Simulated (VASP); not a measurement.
# Ti2O (P-3m1) in VASP: a series of runs

The runs below take Ti2O through single point, with PBE.

All numbers are computed with VASP 6.6.1; they aren't measurements. Logs are shortened: lines on timing, memory, paths and dates and some standing lists are left out, and cuts for length are marked.

## Step 1: The structure

It takes space group P-3m1 (No. 164, trigonal). Conventional cell: a = 2.919 Å, b = 2.919 Å, c = 4.713 Å, α = 90.00°, β = 90.00°, γ = 120.00°. Ti (site symmetry 3m) has 3 O at 2.14 Å as nearest neighbours. O (site symmetry -3m) has 6 Ti at 2.14 Å as nearest neighbours.

## Step 2: Single point, PBE

INCAR

```
SYSTEM = Ti2O
ADDGRID = .False.
ALGO = Normal
EDIFF = 1E-6
ENCUT = 800
GGA = PE
ISIF = 2
ISMEAR = 0
LASPH = .True.
LCHARG = .False.
LREAL = .False.
LWAVE = .False.
NELM = 100
PREC = Normal
SIGMA = 0.05
```

KPOINTS

```
k-points
0
Gamma
  8 8 4
  0 0 0
```

POSCAR

```
Ti2O
1.0
    2.9194000000      0.0000000000      0.0000000000
   -1.4597000000      2.5282745638      0.0000000000
    0.0000000000      0.0000000000      4.7130000000
Ti O
2 1
Direct
    0.3122740000      0.6520910000      0.7058380000
    0.6844540000      0.3305170000      0.2873400000
   -0.0178690000     -0.0046390000      0.0063140000
```

Potentials or basis: VASP PAW PBE potentials, release 64 (Ti_sv, O_h).

On the command line:

```sh
cat potpaw_PBE.64/Ti_sv/POTCAR potpaw_PBE.64/O_h/POTCAR > POTCAR
mpirun -np 1 vasp_std > vasp.out
```

OUTCAR:

```text
SYSTEM = Ti2O
   EDIFF = 1E-6
   ENCUT = 800
   GGA = PE
   ISIF = 2
   ISMEAR = 0
   LASPH = .True.
   LREAL = .False.
   NELM = 100
   PREC = Normal

 Found    132 irreducible k-points:

 Following reciprocal coordinates:
            Coordinates               Weight
  0.000000  0.000000  0.000000      1.000000
  0.125000  0.000000  0.000000      2.000000
  0.000000  0.125000  0.000000      2.000000
 -0.125000  0.125000  0.000000      2.000000
  0.250000  0.000000  0.000000      2.000000
  0.000000  0.250000  0.000000      2.000000
   k-points           NKPTS =    132   k-points in BZ     NKDIM =    132   number of bands    NBANDS=     19
   number of dos      NEDOS =    301   number of ions     NIONS =      3
   total plane-waves  NPLWV =  14400
   dimension x,y,z NGX =    20 NGY =   20 NGZ =   36
   dimension x,y,z NGXF=    40 NGYF=   40 NGZF=   72
   ions per type =               2   1
   NGX,Y,Z   is equivalent  to a cutoff of  11.39, 11.39, 12.70 a.u.
   NGXF,Y,Z  is equivalent  to a cutoff of  22.78, 22.78, 25.40 a.u.
 SYSTEM =  Ti2O
   PREC   = normal    normal or accurate (medium, high low for compatibility)
   ISTART =      0    job   : 0-new  1-cont  2-samecut
   ICHARG =      2    charge: 1-file 2-atom 10-const
   ISPIN  =      1    spin polarized calculation?
   LNONCOLLINEAR =      F non collinear calculations
   LSORBIT =      F    spin-orbit coupling
   LASPH  =      T    aspherical Exc in radial PAW
   ENCUT  =  800.0 eV  58.80 Ry    7.67 a.u.   6.73  6.73 10.87*2*pi/ulx,y,z
   NELM   =    100;   NELMIN=  2; NELMDL= -5     # of ELM steps
   EDIFF  = 0.1E-05   stopping-criterion for ELM
[... 12 lines left out ...]
   EMIN   =  10.00;   EMAX   =-10.00  energy-range for DOS
   EFERMI =   0.00;   METHOD = LEGACY
   ISMEAR =     0;   SIGMA  =   0.05  broadening in eV -4-tet -1-fermi 0-gaus
   EFERMI_NEDOS =   21; number of points for ismear=-14 and -15
   IALGO  =     38    algorithm
[... 12 lines left out ...]
   LRPA    =     F    only Hartree local field effects (RPA)
 non-spin polarized calculation
 Gauss-broadening in eV      SIGMA  =   0.05
  energy-cutoff  :      800.00
  volume of cell :       34.79
 maximum number of plane-waves:      1822
   NGX = 13   NGY = 13   NGZ = 21

 number of electron      29.9999997 magnetization

 Free energy of the ion-electron system (eV)
  ---------------------------------------------------
  ext. energy  EPLUGINS =         0.00000000
  ---------------------------------------------------
  free energy    TOTEN  =       -25.68837260 eV

  energy without entropy =      -25.68754414  energy(sigma->0) =      -25.68795837

 E-fermi :  10.7240     XC(G=0): -12.5040

 val. band max:       10.6933901693   @ k =   0.3750   0.0000   0.5000
 cond. band min:      10.7261426608   @ k =   0.0000   0.3750   0.5000
 fundamental gap:      0.0327524915
 Fermi energy:        10.7240498881

 k-point     1 :       0.0000    0.0000    0.0000
  band No.  band energies     occupation
      1     -46.5493      2.00000
      2     -46.3118      2.00000
      3     -23.3049      2.00000
      4     -22.5084      2.00000
      5     -22.4627      2.00000
      6     -22.3516      2.00000
[... 11 lines left out ...]
     18      11.3628      0.00000
     19      11.4611      0.00000

 k-point     2 :       0.1250    0.0000    0.0000
  band No.  band energies     occupation
      1     -46.5288      2.00000
      2     -46.3087      2.00000
      3     -23.2590      2.00000
      4     -22.6203      2.00000
      5     -22.4971      2.00000
      6     -22.3956      2.00000
[... 11 lines left out ...]
     18      11.5245      0.00000
     19      11.8774      0.00000

 k-point     3 :       0.0000    0.1250    0.0000
  band No.  band energies     occupation
      1     -46.5299      2.00000
      2     -46.3075      2.00000
      3     -23.2614      2.00000
      4     -22.5994      2.00000
      5     -22.5157      2.00000
      6     -22.4080      2.00000
[... 11 lines left out ...]
     18      11.7477      0.00000
     19      11.8097      0.00000

 k-point     4 :      -0.1250    0.1250    0.0000
  band No.  band energies     occupation
      1     -46.5303      2.00000
      2     -46.3070      2.00000
      3     -23.2622      2.00000
      4     -22.5911      2.00000
      5     -22.5244      2.00000
      6     -22.4120      2.00000
[... 11 lines left out ...]
     18      11.7275      0.00000
     19      11.8112      0.00000

 k-point     5 :       0.2500    0.0000    0.0000
  band No.  band energies     occupation
      1     -46.4752      2.00000
      2     -46.3048      2.00000
      3     -23.1480      2.00000
      4     -22.8370      2.00000
      5     -22.5740      2.00000
      6     -22.5674      2.00000
[... 11 lines left out ...]
     18      12.1557      0.00000
     19      12.4146      0.00000

 k-point     6 :       0.0000    0.2500    0.0000
  band No.  band energies     occupation
      1     -46.4801      2.00000
      2     -46.2997      2.00000
      3     -23.1569      2.00000
      4     -22.8209      2.00000
      5     -22.5858      2.00000
      6     -22.5765      2.00000
[... 11 lines left out ...]
     18      12.2884      0.00000
     19      12.4797      0.00000

 [... further k-points ...]
[... 5 lines left out ...]
  --------------------------------------------------------------------------------------
  -------------------------------------------------------------------------------------
  Total        1.8321011      1.6159962      4.2795793      0.1543816      0.1107642      0.0415128
  in kB       84.3810131     74.4278801    197.1044303      7.1103499      5.1014630      1.9119555
  external PRESSURE =     118.6377745 kB  Pullay stress =       0.0000000 kB

 VOLUME and BASIS-vectors are now :
 -----------------------------------------------------------------------------
  energy-cutoff  :      800.00
  volume of cell :       34.79
      direct lattice vectors                 reciprocal lattice vectors
     2.919400000  0.000000000  0.000000000     0.342536138  0.197763331  0.000000000
    -1.459700000  2.528274564  0.000000000     0.000000000  0.395526662  0.000000000
     0.000000000  0.000000000  4.713000000     0.000000000  0.000000000  0.212179079

 POSITION                                       TOTAL-FORCE (eV/Angst)
 -----------------------------------------------------------------------------------
     -0.04020      1.64867      3.32661         0.179876      0.154456      2.797194
      1.51574      0.83564      1.35423        -0.535682     -0.047235     -2.225093
      1.41430      2.51655      0.02976         0.355807     -0.107220     -0.572101
 -----------------------------------------------------------------------------------
    total drift:                               -0.002162      0.001393      0.001088

  FREE ENERGIE OF THE ION-ELECTRON SYSTEM (eV)
  ---------------------------------------------------
  free  energy   TOTEN  =       -25.6883725985 eV

  energy  without entropy=      -25.6875441390  energy(sigma->0) =      -25.68795837
```

OSZICAR:

```text
N       E                     dE             d eps       ncg     rms          rms(c)
DAV:   1     0.403365453595E+03    0.40337E+03   -0.20335E+04  5016   0.267E+03
DAV:   2     0.402534700526E+02   -0.36311E+03   -0.35512E+03  5037   0.623E+02
DAV:   3    -0.258943740136E+02   -0.66148E+02   -0.64341E+02  9246   0.187E+02
DAV:   4    -0.293797839994E+02   -0.34854E+01   -0.34627E+01  6354   0.503E+01
DAV:   5    -0.295857449465E+02   -0.20596E+00   -0.20550E+00  8073   0.978E+00    0.176E+01
DAV:   6    -0.258988419982E+02    0.36869E+01   -0.22869E+01  6581   0.485E+01    0.640E+00
DAV:   7    -0.256930215062E+02    0.20582E+00   -0.26404E+00  7845   0.152E+01    0.330E+00
DAV:   8    -0.257388892460E+02   -0.45868E-01   -0.77305E-01  7705   0.141E+01    0.241E+00
DAV:   9    -0.256826263483E+02    0.56263E-01   -0.46919E-01  7069   0.926E+00    0.109E+00
DAV:  10    -0.256871580728E+02   -0.45317E-02   -0.62968E-02  8036   0.377E+00    0.244E-01
DAV:  11    -0.256882691612E+02   -0.11111E-02   -0.74384E-03  6728   0.101E+00    0.987E-02
DAV:  12    -0.256883767582E+02   -0.10760E-03   -0.11864E-03  8126   0.448E-01    0.519E-02
DAV:  13    -0.256883765589E+02    0.19933E-06   -0.16716E-04  6926   0.146E-01    0.197E-02
DAV:  14    -0.256883747249E+02    0.18339E-05   -0.29612E-05  7843   0.734E-02    0.633E-03
DAV:  15    -0.256883726297E+02    0.20952E-05   -0.49056E-06  5832   0.324E-02    0.207E-03
DAV:  16    -0.256883725985E+02    0.31164E-07   -0.48584E-07  3525   0.831E-03
   1 F= -.25688373E+02 E0= -.25687958E+02  d E =-.828460E-03
```

stdout:

```text
POSCAR found type information on POSCAR TiO
 POSCAR found :  2 types and       3 ions
 scaLAPACK will be used
 LDA part: xc-table for (Slater+PW92), standard interpolation
 POSCAR, INCAR and KPOINTS ok, starting setup
 FFT: planning ... GRIDC
 FFT: planning ... GRID_SOFT
 FFT: planning ... GRID
 WAVECAR not read
 entering main loop
```

Wall time 55 s (1 thread of Intel Xeon Platinum 8559C (Emerald Rapids), shared host); peak memory 0.25 GiB.

The run converged, but some of its settings lie outside the range that counts as converged, so its numbers aren't taken as properties of the crystal.

What came out:

```
Free energy            : -25.6884 eV
Largest force          : 2.807 eV/Å
Band gap on the k mesh : none (metal or under the smearing width)
```

Caveat: the cutoff is under 1.25 times the usual one of these potentials, so pressure, stress and relaxed cells hold a basis-set (Pulay) error; semilocal functionals often make such compounds metallic where correlation or magnetic order opens a gap, which also shifts bond lengths.

## Step 3: Single point, PBE

INCAR, as its differences from that of step 2:

```diff
@@ -10,6 +10,6 @@
 LCHARG = .False.
-LREAL = .False.
+LREAL = Auto
 LWAVE = .False.
 NELM = 100
-PREC = Normal
+PREC = Accurate
 SIGMA = 0.05
```

KPOINTS is that of step 2.

POSCAR

```
Ti2O
1.0
    2.9194000000      0.0000000000      0.0000000000
   -1.4597000000      2.5282745638      0.0000000000
    0.0000000000      0.0000000000      4.7130000000
Ti O
2 1
Direct
    0.3333333333      0.6666666667      0.7212600000
    0.6666666667      0.3333333333      0.2787400000
    0.0000000000      0.0000000000      0.0000000000
```

Potentials or basis: VASP PAW PBE potentials, release 64 (Ti_sv, O_h).

On the command line:

```sh
cat potpaw_PBE.64/Ti_sv/POTCAR potpaw_PBE.64/O_h/POTCAR > POTCAR
mpirun -np 1 vasp_std > vasp.out
```

Wall time 38 s (1 thread of Intel Xeon Platinum 8559C (Emerald Rapids), shared host); peak memory 0.2 GiB.

These settings aren't checked as converged: the numbers below hold their error.

Results:

```yaml
Free_energy: -25.9262 eV
Largest_force: 1.079 eV/Å
Band_gap_on_the_k_mesh: none (metal or under the smearing width)
```

Caveat: the cutoff is under 1.25 times the usual one of these potentials, so pressure, stress and relaxed cells hold a basis-set (Pulay) error; semilocal functionals often make such compounds metallic where correlation or magnetic order opens a gap, which also shifts bond lengths; forces of over 1 eV/Å show positions far from the minimum, so gaps and moduli don't describe the material at rest.
